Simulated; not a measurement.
Predict the output of the script below (unnamed code's Python interface).

Contents of `lihg3.cif`:
```cif
data_LiHg3
_cell_length_a 4.427296
_cell_length_b 4.427296
_cell_length_c 4.427296
_cell_angle_alpha 90.00000
_cell_angle_beta 90.00000
_cell_angle_gamma 90.00000
_symmetry_space_group_name_H-M 'P 1'
_symmetry_Int_Tables_number 1
loop_
_symmetry_equiv_pos_as_xyz
'x, y, z'
loop_
_atom_site_label
_atom_site_type_symbol
_atom_site_fract_x
_atom_site_fract_y
_atom_site_fract_z
Li1 Li    0.000000    0.000000    0.000000
Hg2 Hg    0.000000    0.500000    0.500000
Hg3 Hg    0.500000    0.000000    0.500000
Hg4 Hg    0.500000    0.500000    0.000000
```

The script, `ecut_lihg3.py`:
```python
"""Convergence of LiHg3 with the plane-wave cutoff."""

import warnings

import dft as az
from ase.io import read
import pandas as pd

warnings.simplefilter("ignore", az.DeckWarning)

atoms = read("lihg3.cif")
system = az.Crystal.from_ase(atoms)

job = system.calculation()
job = job.pseudopotentials("paw", paw={"folder": "soft_1"}).occupations(az.OccupationsMethod.FERMI_DIRAC, width=0.1)
job = job.kpoints(5, 5, 5)
job = job.functional("lda")

rows = []
for value in [250, 300, 350, 400, 450]:
    data = job.basis(value).run().report
    rows.append((value, data["free_energy_ev"] / len(data["lattice"]["sites"]), data["n_iterations"], data["n_pw"]))

table = pd.DataFrame(rows, columns=["cutoff (eV)", "F/atom (eV)", "iterations", "plane waves"])
print(table.round(5).to_string(index=False))

# differences from the last row
for row in rows[:-1]:
    shift = 1000 * (row[1] - rows[-1][1])
    print(f"{row[0]}: {shift:+.2f} meV/atom" + ("  (within 5 meV)" if abs(shift) < 5 else ""))
```

Output of `python ecut_lihg3.py`:
```text
 cutoff (eV)  F/atom (eV)  iterations  plane waves
         250 -10192.86630           8          751
         300 -10193.62054           8         1021
         350 -10193.68699           8         1309
         400 -10193.68891           8         1575
         450 -10193.68976           8         1863
250: +823.46 meV/atom
300: +69.22 meV/atom
350: +2.76 meV/atom  (within 5 meV)
400: +0.85 meV/atom  (within 5 meV)
```

From 350 eV on it stays within 5 meV an atom of the value at 450 eV; the first row (250 eV) is off by 823.5 meV and the last but one by 0.85 meV. The energy falls steadily, as expected when plane waves are added.

Reading the output:
- The mesh is modest for a metal, so energies can be off by several to tens of meV an atom and pressures by half a GPa or more; differences at equal mesh fare better.
- The PAW files read here were made with PBE, not with each functional that runs on them.
- Spin-orbit coupling, which matters for elements this heavy, is left out.
- The structure comes from a database of computed cells and needn't be a stable or known phase.
- Shifts are counted from the last row, which is itself no proven limit.
- The script silences the warnings on its input, which a real study should read.
- Hardware and time: 4.5 s on 1 thread of Intel(R) Xeon(R) Processor @ 2.30GHz, on a shared host, peak memory 0.61 GiB.
